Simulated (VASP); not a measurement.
Set up this calculation in VASP 6.6.1, as the native input.

```
Task                   : relaxation of cell and atoms
Functional             : PBEsol
Potentials or basis    : VASP PAW PBE potentials, release 64 (Li_sv, Ta_pv, O)
Cutoff                 : 600 eV
k mesh                 : 6 × 6 × 6
Occupations            : gaussian, width 0.03 eV
Spin                   : no spin polarisation
Further INCAR settings : ALGO = Normal; EDIFF = 1e-07; IBRION = 2; EDIFFG = -0.005; NSW = 90; ISIF = 3
```

The structure of LiTaO3 lies in POSCAR:

```
LiTaO3                                  
1.0
    2.5695069667      1.4835055389      4.5913087996
   -2.5695069667      1.4835055389      4.5913087996
   -0.0000000000     -2.9670110778      4.5913087996
  Li              Ta              O             
     2     2     6
Direct
     0.2824178349394698    0.2824178349394698    0.2824178349394698
     0.7824178349394698    0.7824178349394698    0.7824178349394698
     0.9993816588106498    0.9993816588106498    0.9993816588106498
     0.4993816588106501    0.4993816588106501    0.4993816588106501
     0.1170861188620589    0.3663461190610348    0.7258682683267896
     0.7258682683267896    0.1170861188620589    0.3663461190610348
     0.3663461190610348    0.7258682683267896    0.1170861188620589
     0.2258682683267895    0.8663461190610346    0.6170861188620588
     0.8663461190610346    0.6170861188620588    0.2258682683267895
     0.6170861188620588    0.2258682683267895    0.8663461190610346
```

These files were run (other wordings do the same):

INCAR

```
PREC = Accurate
ENCUT = 600
EDIFF = 1E-7
ISMEAR = 0
SIGMA = 0.03
LREAL = F
LASPH = T
NELM = 80
ALGO = Normal
ISIF = 3
LWAVE = F
LCHARG = F
GGA = PS
IBRION = 2
NSW = 90
EDIFFG = -0.005
KPAR = 4
```

KPOINTS

```
regular mesh
0
Gamma
  6 6 6
```

Potentials or basis: VASP PAW PBE potentials, release 64 (Li_sv, Ta_pv, O).

Run with:

```bash
$ cat potpaw_PBE.64/Li_sv/POTCAR potpaw_PBE.64/Ta_pv/POTCAR potpaw_PBE.64/O/POTCAR > POTCAR
$ mpirun -np 4 vasp_std > vasp.out
```

Results of the run:

```yaml
Relaxed_volume: 10.51 Å³/atom
Relaxed_cell: a = 5.466 Å, b = 5.466 Å, c = 5.466 Å, α = 56.10°, β = 56.10°, γ = 56.10°
Space_group_after_relaxing_to_0.05_Å: R3c (No. 161)
Energy_gained_by_relaxing: 0.0 meV/atom
Ionic_steps: 9
Pressure_after_relaxing: 0.0 GPa
Largest_force_after_relaxing: 0.003 eV/Å
Band_gap_on_the_k_mesh: 3.71 eV, indirect (least direct gap 3.73 eV)
```

Caveat: the cutoff is under 1.25 times the usual one of these potentials, so pressure, stress and relaxed cells hold a basis-set (Pulay) error; the PAW data sets were made with another functional, which shifts forces and pressure a little; spin-orbit coupling is left out, which moves the levels of the heavy elements.

Run time: 3.6 min on 4 MPI ranks on Intel(R) Xeon(R) Platinum 8375C CPU @ 2.90GHz (Ice Lake) (shared host), peak memory 0.43 GiB a rank.
